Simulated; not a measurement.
Input and command of a calculation (plane waves; scalar-relativistic PAW potentials unless the input names others):

```yaml
crystal:
  lattice:
    - [18.2, 0.0, 0.0]
    - [0.0, 19.1, 0.0]
    - [0.0, 0.0, 4.2190145781]
  atoms:
    - { symbol: Bi, position: [0.5, 0.5830967183, 0.0] }
    - { symbol: Bi, position: [0.5, 0.2470090907, 0.0] }
    - { symbol: Te, position: [0.6357071595, 0.5952265003, 0.5] }
    - { symbol: Te, position: [0.6288051121, 0.2540057501, 0.5] }
    - { symbol: Bi, position: [0.3695298963, 0.7497784562, 0.5] }
    - { symbol: Bi, position: [0.3635174656, 0.4070146315, 0.5] }
    - { symbol: Te, position: [0.2406831001, 0.423580462, 0.0] }
    - { symbol: Te, position: [0.7593168999, 0.423580462, 0.0] }
    - { symbol: Bi, position: [0.6304701037, 0.7497784562, 0.5] }
    - { symbol: Bi, position: [0.6364825344, 0.4070146315, 0.5] }
    - { symbol: Te, position: [0.5, 0.7474852362, 0.0] }
    - { symbol: Te, position: [0.5, 0.4076301995, 0.0] }
    - { symbol: Bi, position: [0.2370770864, 0.5777835775, 0.0] }
    - { symbol: Bi, position: [0.7629229136, 0.5777835775, 0.0] }
    - { symbol: Te, position: [0.3642928405, 0.5952265003, 0.5] }
    - { symbol: Te, position: [0.3711948879, 0.2540057501, 0.5] }
basis:
  ecutwfc: 420
kpoints:
  mp_grid: { grid: [1, 1, 12] }
hamiltonian:
  xc: pbe
scf:
  occupations: { method: fermi_dirac, width: 0.3 }
  n_extra_bands: 0
  max_iter: 80
output:
  forces: true
  eigenvalues: true
  stress: true
```

```bash
dft run input.yaml --threads 4 --pin off --max-ram 11264MiB --backend cpu --events-out ev --progress --plain --runs-dir out
```

Problem. Will this input run?

Solution. The program refuses it, because of too few bands (scf.n_extra_bands: not typed → 0). Also changed, but not at fault: scf.occupations: {"method": "gaussian", "width": 0.05} → {"method": "fermi_dirac", "width": 0.3}. With the sound run's settings it is accepted.

Abridged log:
```
Error: inconsistent input (scf.n_extra_bands, scf.occupations.method): n_bands = 124 leaves no empty band above the 124 bands per channel that the deck's 248 electrons occupy, and the occupations search for the Fermi level (a smearing at a finite width, or tetrahedra): a level found among occupied bands alone can fill a metal as an insulator; raise scf.n_extra_bands until at least 125 bands are solved (omitted, it auto-derives to 178) (see scf.n_extra_bands in the input reference)
```